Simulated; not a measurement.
**Zone-centre phonons of InGaAs₂ at 8 GPa: input and output**

Theory: DFT PBEsol, scalar-relativistic, plane waves, PAW.

Launched with:
```bash
dft run input.yaml --threads 2 --pin off --max-ram 6144MiB --backend cpu --events-out ev --progress --plain --runs-dir out
```

Input (bare energies are in eV):
```yaml
crystal:
  lattice:
    - [2.00265547, 1.1562336749, 6.59446337]
    - [-2.00265547, 1.1562336749, 6.59446337]
    - [0.0, -2.3124673493, 6.59446337]
  atoms:
    - { symbol: In, position: [0.6234502947, 0.6234502947, 0.6234502947] }
    - { symbol: Ga, position: [0.1256267639, 0.1256267639, 0.1256267639] }
    - { symbol: As, position: [0.0060025607, 0.0060025607, 0.0060025607] }
    - { symbol: As, position: [0.4949213807, 0.4949213807, 0.4949213807] }
basis:
  ecutwfc: 420
kpoints:
  mp_grid: { grid: [12, 12, 12] }
hamiltonian:
  xc: pbesol
scf:
  occupations: { method: fermi_dirac, width: 0.15 }
output:
  eigenvalues: true
phonons:
  method: dfpt
  eigenvectors: true
```

Results section of the output:
```
--- Phonons (Γ-DFPT): 8 representative perturbations + reference, on 476 of 1728 k-points (Σ response iterations 26) ---
  k mesh reduced under 2 symmetry operations, with k and −k counted as one. Each operation leaves every solved perturbation unchanged. A smaller set is not used because it would not reduce the number of displacements ...
  ASR residual: 6.341e-5 → 0.000e0 eV/Å²; symmetrization residual: 8.371e-5 eV/Å²
  ASR residual per site (eV/Å²): 2.75e-5 6.34e-5 3.04e-5 4.30e-5
  Γ frequencies (cm⁻¹): 0.00 0.00 0.00 33.34 33.34 184.76 241.33 252.31 252.31 271.04 271.04 280.54
  non-analytic LO–TO correction: not included (Born effective charges unavailable; polar crystals: no LO–TO splitting at Γ)
```

The run took 9.8 min on 2 threads of Oxide Virtual Turin-like Processor (Zen 5), with other jobs on the host, peak memory 4.5 GiB.

With next to no gap, frequencies and elastic constants depend on the k mesh and the smearing, soft modes and shear constants most. Other phases may be more stable at this pressure.

On the mesh the filled and empty bands stay 0.17 eV apart, little enough for the smearing to populate both, so at this level the crystal is a narrow-gap semiconductor or semimetal, not an ordinary metal; spin–orbit coupling, left out, can open or move such a gap.